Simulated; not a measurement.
Input and command of a calculation (plane waves; scalar-relativistic PAW potentials unless the input names others):

```yaml
crystal:
  lattice:
    - [2.7233944205, 2.7233944205, 0.0]
    - [-2.7233944205, 2.7233944205, 0.0]
    - [0.0770292265, 0.0770292265, 5.4467888409]
  atoms:
    - { symbol: Si, position: [0.0, 0.5, 0.75] }
    - { symbol: Si, position: [0.5, 0.0, 0.75] }
    - { symbol: Si, position: [0.5, 0.0, 0.25] }
    - { symbol: Si, position: [0.0, 0.5, 0.25] }
    - { symbol: Ni, position: [0.0, 0.0, 0.0] }
    - { symbol: Ni, position: [0.5, 0.5, 0.5] }
basis:
  ecutwfc: "30 meV"
kpoints:
  mp_grid: { grid: [10, 10, 8] }
hamiltonian:
  xc: pbe
scf:
  occupations: { method: gaussian, width: 0.1 }
  max_iter: 80
output:
  forces: true
  eigenvalues: true
  stress: true
relax:
  adjacent_minimum: "off"
  f_tol: 0.008
  max_steps: 40
```

```bash
dft run input.yaml --threads 1 --pin off --max-ram 2560MiB --backend cpu --events-out ev --progress --plain --runs-dir out
```

Task: Will this input run?

Result: The program refuses it, because of a cutoff in the wrong unit (basis.ecutwfc: 420 → "30 meV"). With the sound run's settings it is accepted.

Abridged log:
```
Error: inconsistent input (basis.ecutwfc, kpoints): the smallest per-k basis holds n_pw = 0 plane waves (k-point 1, counted from 0 among those solved) but the deck needs at least 27 band(s) per channel, and no run solves more bands than the smallest per-k basis has plane waves; raise basis.ecutwfc until the smallest per-k basis, which caps the automatic band count, holds at least 27 plane waves
```